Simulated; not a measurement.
The cell is the one relaxed in the Materials Project (mp-10617), not relaxed further here; entries there can be hypothetical.

Input and log of a run on Sr: DFT, r2SCAN, all-electron LAPW, scalar-relativistic.

```yaml
crystal:
  lattice:
    - [-3.706358277, 3.706358277, 2.0208764669]
    - [3.706358277, -3.706358277, 2.0208764669]
    - [3.706358277, 3.706358277, -2.0208764669]
  atoms:
    - { symbol: Sr, position: [0.75, 0.25, 0.5] }
    - { symbol: Sr, position: [0.0, 0.0, 0.0] }
kpoints:
  mp_grid: { grid: [12, 12, 12] }
  band_path:
    path:
      - [0.0, 0.0, 0.0]
      - [0.0, 0.0, 0.5]
      - [-0.5, 0.5, 0.5]
      - [0.0, 0.0, 0.0]
      - [0.3243232591, 0.3243232591, -0.3243232591]
      - [-0.3243232591, 0.6756767409, 0.3243232591]
      - [-0.5, 0.5, 0.5]
      - [0.0, 0.0, 0.5]
      - [0.25, 0.25, 0.25]
    npoints: 8
scf:
  occupations: { method: fermi_dirac, width: 0.05 }
hamiltonian:
  xc: r2scan
  pseudopotentials: { kind: all_electron, lapw: { basis_error: 0.0005 } }
output:
  forces: true
  stress: true
  eigenvalues: true
  populations: true
  dos: { projected: true, de: 0.2, e_range: [-14, 8] }
```

What the program printed:

```
Sr: projections on atomic orbitals take those of the free atom 1s2 2s2 2p6 3s2 3p6 3d10 4s2 4p6 5s2, of charge +0.00 (hamiltonian.pseudopotentials.projection_atoms)
LAPW: plane waves up to 5.184 Å⁻¹, error target 5.0e-4 eV per atom; small_component_spin mean_spin; Sr in spheres of 1.921 Å, 20 of its electrons in bands, Dirac shells []
Engine: dft
Pseudopotentials: kind: all_electron
Pseudopotential: Sr, LAPW, valence charge 20, Koelling and Harmon's equation, gaussian nucleus
Functional definition: r2SCAN
  parameter k0 = 0.174
  parameter k1 = 0.065
  parameter a1 = 4.9479
  exchange = r2scan_x(k0 = k0, k1 = k1, a1 = a1)
  correlation = r2scan_c
Crystal: 2 atoms, lattice volume = 111.044 Å³
Basis set: ecut = 102.38695689507043 eV, 263 PW (Γ), FFT grids on a1+a2, a2, a3, exchange–correlation at level 3
Bands: 24, of which v1, the nominal top of the filled ones, is band 20 counted from 1 (19 counted from 0)
Symmetry: 16 space group operations
Space group: I41/amd (ITA 141), of the structure as read, at distance tolerance 4.8e-5 Å
k-points: 163 of 1728
Non-local potential: Sr, projectors of the file, none
Initial density: superposition of atomic densities (chi_scale 0.1, normalization cell)
Initial wavefunctions: plane waves of lowest kinetic energy (no species holds an atomic orbital)
Functional: x = r2scan, c = r2scan; τ floored in thin density (d = 2e-4 eV/Å³)
iter 1 solved again at ethr=2.51e-4 eV; its pass at ethr=1.00e-1 eV (dr2=1.00e-1 eV) is discarded
SCF iter   1: F=—  HF=-173066.307403 eV  |F-HF|=—  |Δ(HF+E_count)|=         —  Δρ=5.93e-3  dr2=1.00e-1  dr2_τ=5.03e-3  ethr=2.51e-4  ⟨swp⟩=3.0  Hψ=24122  notcnv=0
preconditioner: auto → Kerker (q_TF=auto, 2.301 Å⁻¹)  [metal: Δε(μ)=0.014 eV  Ē_g=2.537 eV  σ=0.050 eV  W_gap=0.07  n_scr=16 (ndim 8)  ℏωp=7.0 eV  f_vac=0.000  D(μ)=3.48/eV (n_scr^D=16)]
SCF iter   2: F=—  HF=-173066.427641 eV  |F-HF|=—  |Δ(HF+E_count)|=   1.20e-1  Δρ=5.17e-3  dr2=7.88e-2  dr2_τ=7.00e-4  ethr=2.51e-4  ⟨swp⟩=2.0  Hψ=13201  notcnv=0
SCF iter   3: F=—  HF=-173066.488565 eV  |F-HF|=—  |Δ(HF+E_count)|=   6.09e-2  Δρ=2.31e-3  dr2=1.74e-2  dr2_τ=3.22e-4  ethr=1.97e-4  ⟨swp⟩=2.4  Hψ=13013  notcnv=0
iter 4 solved again at ethr=3.76e-6 eV; its pass at ethr=4.34e-5 eV (dr2=1.50e-3 eV) is discarded
SCF iter   4: F=—  HF=-173066.489162 eV  |F-HF|=—  |Δ(HF+E_count)|=   5.98e-4  Δρ=6.70e-4  dr2=1.51e-3  dr2_τ=2.65e-3  ethr=3.76e-6  ⟨swp⟩=2.0  Hψ=20746  notcnv=0
SCF iter   5: F=—  HF=-173066.488746 eV  |F-HF|=—  |Δ(HF+E_count)|=         —  Δρ=2.66e-4  dr2=1.74e-4  dr2_τ=6.60e-5  ethr=3.76e-6  ⟨swp⟩=2.0  Hψ=12653  notcnv=0
the basis was enlarged: its passes take 3.0 MiB over the memory plan, 1 of 1 planned eigensolver slots
SCF iter   6: F=—  HF=-173066.488786 eV  |F-HF|=—  |Δ(HF+E_count)|=   4.00e-5  Δρ=1.39e-4  dr2=3.35e-5  dr2_τ=6.75e-6  ethr=4.34e-7  ⟨swp⟩=2.0  Hψ=12656  notcnv=0
SCF iter   7: F=—  HF=-173066.488815 eV  |F-HF|=—  |Δ(HF+E_count)|=   2.93e-5  Δρ=2.89e-5  dr2=2.28e-6  dr2_τ=2.34e-9  ethr=8.37e-8  ⟨swp⟩=3.0  Hψ=13073  notcnv=0
SCF iter   8: F=-173066.488816 eV  HF=-173066.488816 eV  |F-HF|=6.41e-8  |Δ(HF+E_count)|=   9.63e-7  Δρ=6.61e-6  dr2=8.63e-8  dr2_τ=6.02e-9  ethr=5.71e-9  ⟨swp⟩=2.2  Hψ=12692  notcnv=0
SCF 1 converged in 8 iterations: F = -173066.488816 eV  dr2 = 8.63e-8
the search or the solves at the SCF's close seem to have found levels that the self-consistency loop had missed (the run counts 1). By its estimate they hold under 1e-12 electrons; where the run keeps them, the occupations were computed again with them
NSCF: frozen V_eff on 65 k-points
SCF converged after 8 iterations
Free energy (F): -173066.488816 eV
Harris-Foulkes:  -173066.488816 eV  (|F-HF|=6.41e-8)
Internal energy: -173066.460693 eV  (E = F + TS)
E sigma→0 (E₀):  -173066.474755 eV
Entropy (-TS):   -0.028123 eV (-14.062 meV/atom)
Fermi energy:    5.762968 eV
--- Per-component energies (eV) ---
  E_band       = -2673.094542
  E_kinetic    = 178192.856764
  E_xc         = -5753.928606
  E_electrostatic = -345505.388851  (all electrons and nuclei)
  E_smearing   = -0.028123  (= −TS)
  E_closure    = 0.000000  (closes the sum)
  Σ components = -173066.488816   (vs F -173066.488816, Δ=0.00e0)
  Basis errors (estimates in eV, not in F): energy 4.0e-4 per atom: plane waves 3.7e-4 (1.9e-4 summed), levels above the bands 3.4e-22, relativity 4.0e-8, radial functions 2.4e-5, core shells 4.0e-8; eigenvalues (radial functions only) 3.1e-7; not estimated: angular momenta, meshes, grids; target (lapw.basis_error) 5.0e-4; muffin-tin radii Sr 1.921 Å
--- Forces (eV/Å), atoms counted from 1 ---
  atom   1  Sr     0.00000000     0.00000000     0.00000000
  atom   2  Sr     0.00000000     0.00000000     0.00000000
  max |Σ_I F_I| component: 0.00e0 eV/Å
--- Stress (GPa, compression-positive) ---
        0.077513       0.000000       0.000000
        0.000000       0.077513      -0.000000
        0.000000      -0.000000      -0.097839
  P = ⅓ Tr σ = 0.0191 GPa (0.191 kbar)
--- Band table (eV; the first three rows and the last of 163) ---
  k-point 0: bands = ["-119.9611", "-119.9611", "-119.9598", "-119.9598", "-119.9598", "-119.9598", "-119.9588", "-119.9588", "-119.9575", "-119.9575", "-32.2866", "-32.2476", "-13.7526", "-13.7526", "-13.5371", "-13.5340", "-13.5160", "-13.5160", "2.1622", "5.4387", "6.7135", "7.1893", "7.8223", "8.5657"]
  k-point 1: bands = ["-119.9611", "-119.9611", "-119.9598", "-119.9598", "-119.9598", "-119.9598", "-119.9588", "-119.9588", "-119.9575", "-119.9575", "-32.2859", "-32.2482", "-13.7492", "-13.7492", "-13.5428", "-13.5335", "-13.5208", "-13.5144", "2.2141", "5.4407", "6.6394", "7.1979", "7.7779", "8.5242"]
  k-point 2: bands = ["-119.9611", "-119.9611", "-119.9598", "-119.9598", "-119.9598", "-119.9598", "-119.9588", "-119.9588", "-119.9575", "-119.9575", "-32.2840", "-32.2502", "-13.7393", "-13.7392", "-13.5567", "-13.5345", "-13.5321", "-13.5125", "2.3682", "5.3984", "6.5043", "7.2257", "7.6665", "8.4027"]
  k-point 162: bands = ["-119.9611", "-119.9611", "-119.9598", "-119.9598", "-119.9598", "-119.9598", "-119.9588", "-119.9588", "-119.9575", "-119.9575", "-32.2668", "-32.2668", "-13.7946", "-13.7946", "-13.5369", "-13.5369", "-13.4886", "-13.4886", "4.7534", "4.7534", "5.5956", "5.5956", "7.7822", "7.7822"]
--- Löwdin populations: 2 sites ---
  site symbol       q [e]
     0     Sr     37.2895
     1     Sr     37.2895
  spilling = 0.018697 (of n_electrons = 76.000000)
```

Cost: the run behind this (2 atoms in its input) needed 37 s of wall time on one thread (processor not recorded). The program was a development build.
